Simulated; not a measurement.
# Random displacements in SiO2

Computed with an electronic-structure code, DFT PBE, scalar-relativistic, plane waves, PAW. Cutoff 420 eV, Γ-centred 6×6×4 k-points, Gaussian smearing of 0.05 eV. No spin polarisation. Energies are free energies at this smearing, counted from the undisturbed cell; pressure is positive in compression.

Zero of the scan (relaxed at this level):

```
Si O
1.0
     4.34600   -2.50905    0.00010
     4.34600    2.50905    0.00010
     0.00012    0.00000    5.50735
Si O
3 6
Direct
  0.47612 0.00012 0.16667
  0.52368 0.47632 0.50000
  0.99988 0.52388 0.83333
  0.25617 0.58566 0.70582
  0.84177 0.41448 0.62752
  0.58552 0.15823 0.37248
  0.15799 0.25643 0.03921
  0.41434 0.74383 0.29418
  0.74357 0.84201 0.96079
```

The atoms are displaced (Å, in the unstrained cell):

| atom | ux | uy | uz |
| --- | --- | --- | --- |
| Si1 | 0.099 | 0.002 | -0.060 |
| Si2 | -0.135 | -0.039 | -0.407 |
| Si3 | -0.065 | -0.043 | -0.054 |
| O4 | -0.001 | -0.114 | 0.233 |
| O5 | 0.008 | 0.059 | -0.051 |
| O6 | 0.266 | -0.096 | 0.096 |
| O7 | -0.313 | 0.173 | 0.123 |
| O8 | 0.044 | 0.059 | 0.086 |
| O9 | 0.098 | 0.000 | 0.035 |

Strain (Voigt, engineering shear): (-0.0877, 0.0509, 0.1008, 0.0354, -0.0113, -0.0103).

Problem. What are the energy change, the stress and the forces?

Solution. ΔE = 1138.1 meV/atom; stress (xx, yy, zz, yz, xz, xy; compression positive) (19.14, 22.38, -18.90, 6.20, 2.12, 30.48) GPa; gap on the mesh 2.33 eV.
```csv
atom,Fx (eV/Å),Fy,Fz
Si1,-1.33,-0.02,-2.42
Si2,18.76,23.97,15.83
Si3,-2.23,2.09,2.65
O4,2.74,-1.91,-2.85
O5,-0.74,1.30,-1.11
O6,-20.34,-26.43,-10.77
O7,2.64,-2.71,-0.20
O8,1.68,2.65,-2.66
O9,-1.19,1.07,1.52
```

Cost: 1 run of about 0.48 core-minutes, on Arm Neoverse V2 (shared hosts).